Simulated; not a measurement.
A calculation with the unnamed code. Plane-wave DFT: an element X is put into a periodic supercell of the crystal below and the atoms relax. X is one of the candidates, and is told by the neutral defect's formation energy over the elements (uncorrected), its moments where the run had spin, and its relaxed neighbours, eight at most.

```
cell
1.0
    -2.4909    2.4909    3.6677
     2.4909   -2.4909    3.6677
     2.4909    2.4909   -3.6677
Si O
2 4
Direct
  0.0000 0.0000 0.0000
  0.7500 0.2500 0.5000
  0.3750 0.2214 0.3464
  0.9714 0.6250 0.8464
  0.7786 0.1250 0.1536
  0.8750 0.0286 0.6536
```

| quantity | value |
| --- | --- |
| host atoms in supercell | 24 |
| functional | PBEsol |
| wave cutoff | 420 eV |
| k mesh | 2, 2, 2 |
| k shift | 0.5, 0.5, 0.5 mesh steps |
| gaussian smearing | 0.02 eV |
| start displacement | 0 angstrom |
| electrons started on | no chosen atoms |
| candidate elements | Al, P, Mn, Zr, Nb, Pb |
| found formation energy | 3.044 eV |
| found moment change of cell | 1 muB |
| found absolute moment of cell | 1.07 muB |
| found largest move from host sites | 0.436 angstrom |
| found added atom moment | 0.42 muB |

| supercell vector | supercell times a (host cell vectors) | supercell times b (host cell vectors) | supercell times c (host cell vectors) |
| --- | --- | --- | --- |
| A | -1 | -1 | -2 |
| B | 1 | -1 | 0 |
| C | -1 | -1 | 0 |

```
change element  change kind  change place a (host cell vectors)  change place b (host cell vectors)  change place c (host cell vectors)
             X        on Si                                  -1                                  -1                                  -1
```

| found neighbour element | found neighbour distance (angstrom) |
| --- | --- |
| O | 1.913 |
| O | 1.913 |
| O | 1.913 |
| O | 1.913 |

Question: Which element is X?

Answer: Nb.

Caveats: the atoms kept the symmetry of the start, so a distorted state could lie lower; the supercell is small.

Run times: 5 timed runs behind this needed 1 to 26 s of wall time each (median 6.7 s), on 8 threads of Arm Neoverse V2. Among them: PBEsol single point (24 atoms), 1 s; PBEsol cell relaxation (6 atoms), 6.7 s; PBEsol relaxation (24 atoms), 13 s; PBEsol phonon run, 26 s. Launch command: `dft run input.yaml --threads 8 --pin off --max-ram 16384MiB --backend cpu --events-out ev --progress --plain --runs-dir out`. Each time covers all that its run computed. The machines were shared with other jobs. The program was a development build.
